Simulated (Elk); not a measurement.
## MoSe2 in Elk: the effect of functional

The system is MoSe2.

```xyz
6
Lattice="3.2880 0.0000 0.0000 -1.6440 2.8475 0.0000 0.0000 0.0000 12.9000" Properties=species:S:1:pos:R:3 pbc="T T T"
Mo    1.6440    0.9492    9.6750
Mo    0.0000    1.8983    3.2250
Se    1.6440    0.9492    4.8375
Se    0.0000    1.8983   11.2875
Se    1.6440    0.9492    1.6125
Se    0.0000    1.8983    8.0625
```

Alike in all runs:

| Quantity | Value |
| --- | --- |
| Program | Elk 11.2.3 (patched build) |
| Task | band structure |
| Potentials or basis | APW+lo |
| rgkmax | 8 |
| k mesh | 7 × 7 × 2 |
| Occupations | fermi-dirac, width 0.05 eV |
| Spin | no spin polarisation |

| functional | gap on the mesh (eV) |
| --- | --- |
| LDA | 0.97 |
| PBEsol | 1.00 |
| PBE | 1.03 |
| RPBE | 1.07 |
| BLYP | 1.04 |
| TB-mBJ | ? |

Question: What does the run with functional TB-mBJ give?

Answer: gap on the mesh 1.15 eV.

Caveats: the mesh misses the band edges, which the band path finds closer together; some core charge leaks from the spheres; this is a model potential without an energy functional, so only levels have meaning (some runs).

Wall times with 6 atoms in the input: LDA band structure, 42 s; PBE band structure, 45 s; RPBE band structure, 46 s; PBEsol band structure, 48 s; BLYP band structure, 55 s; TB-mBJ band structure, 7.4 min. They ran on 8 threads of Arm Neoverse V2. Launch command: `OMP_NUM_THREADS=8 elk`. This isn't a like-for-like benchmark. The hosts were shared, so the times are rough.
